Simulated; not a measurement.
Runs of the program on ScAs. Symmetry: Fm-3m, No. 225, cubic system. Conventional cell: a = 5.464 Å, b = 5.464 Å, c = 5.464 Å, α = 90.00°, β = 90.00°, γ = 90.00°. As (site symmetry m-3m) is surrounded by 6 Sc at 2.73 Å. Around Sc (site symmetry m-3m) lie 6 As at 2.73 Å.

| task | level | cell | cutoff (eV) | smearing | pressure (GPa) | relaxed volume (Å³/atom) |
| --- | --- | --- | --- | --- | --- | --- |
| relaxation of cell and atoms | revPBE | relaxed | - | fermi-dirac 0.05 eV | 0.0 | (a) |
| relaxation of cell and atoms | revPBE+D4 | relaxed | - | fermi-dirac 0.05 eV | 0.0 | 19.85 |
| relaxation of cell and atoms | RPBE+D3(BJ) | relaxed | - | fermi-dirac 0.05 eV | 0.0 | 16.41 |
| single point | PBE | as given | 234 | gaussian 0.027 eV | (b) | - |
| relaxation of cell and atoms | PBE+D4 | relaxed | - | fermi-dirac 0.05 eV | 0.0 | 19.95 |
| band structure | PBEsol | as given | 233 | fermi-dirac 0.05 eV | -2.5 | - |

Alike in all rows: potentials or basis all-electron LAPW, scalar-relativistic; no spin polarisation; k mesh 8 × 8 × 8; basis error allowed 0.001 eV/atom.

Question: Estimate the missing entries.

Answer: (a) 21.05; (b) 1.0.

Caveats: the volume moved by over 15 % (some runs); the volume moved by -20 % from the deposited cell, more than functionals usually miss (some runs).

Wall time of the runs with 2 atoms in the input: PBE single point, 6.7 s; PBEsol band structure, 11 s; PBE+D4 cell relaxation, 20 s; revPBE cell relaxation, 22 s; revPBE+D4 cell relaxation, 23 s; RPBE+D3(BJ) cell relaxation, 29 s. They ran on one thread of Arm Neoverse V1. This isn't a like-for-like benchmark. The hosts were shared, so the times are rough. The program was a development build.
